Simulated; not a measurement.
CsH: frozen-core PAW against all-electron methods

```
Cs H
1.0
     0.00000    3.18800    3.18800
     3.18800    0.00000    3.18800
     3.18800    3.18800    0.00000
Cs H
1 1
Direct
  0.00000 0.00000 0.00000
  0.50000 0.50000 0.50000
```

Atoms are numbered in the order listed.

Conventional cell: a = 6.376 Å, b = 6.376 Å, c = 6.376 Å, α = 90.00°, β = 90.00°, γ = 90.00°. Cs (atom 1) has 6 H at 3.19 Å as nearest neighbours. H (atom 2) is surrounded by 6 Cs at 3.19 Å.

The cell is COD entry 9008622, as deposited and not checked against the literature; nothing was relaxed.

No spin–orbit coupling, which matters for the heavy atoms here.

Methods: DFT, PBEsol, PAW with the program's default frozen-core files, scalar-relativistic; DFT, PBEsol, all-electron PAW with datasets made for the crystal, scalar-relativistic; DFT, PBEsol, all-electron LAPW, scalar-relativistic.

For PAW: a Γ-centred 8×8×8 k mesh, Fermi–Dirac smearing of 0.03 eV, cutoff 420 eV, no spin polarisation; the PAW files were made with PBE, and the program remakes their frozen cores for this functional. The crystal-made all-electron datasets (AE datasets) take a cutoff of 180 eV at this cell. LAPW targets a basis error of 0.5 meV/atom. The runs share mesh, smearing and spin set-up. Plane-wave (PAW) pressures include the program's estimate of the Pulay term.

Stress and pressure are positive in compression.

Levels count from the top of the valence band.

```
                      quantity     PAW  AE datasets    LAPW
                pressure (GPa)   -0.52        -0.52   -0.52
                 band gap (eV)   2.146        2.146   2.146
highest filled level at Γ (eV)  -1.777       -1.777  -1.777
  lowest empty level at Γ (eV)   5.139        5.139   5.139
highest filled level at U (eV)  -0.778       -0.778  -0.778
  lowest empty level at U (eV)   3.344        3.344   3.343
highest filled level at L (eV)   0.000        0.000   0.000
  lowest empty level at L (eV)   2.146        2.146   2.146
```

PAW's pressure differs from the LAPW value by about 0.01 GPa or less.

Cost: 3 timed runs behind this (inputs of 2 atoms) took 6 to 9.8 s of wall time each, on one thread of Arm Neoverse V2. Launch command: `dft run input.yaml --threads 1 --pin off --max-ram 3072MiB --backend cpu --events-out ev --progress --plain --runs-dir out`. The hosts were shared, so the times are rough. The program was a development build.
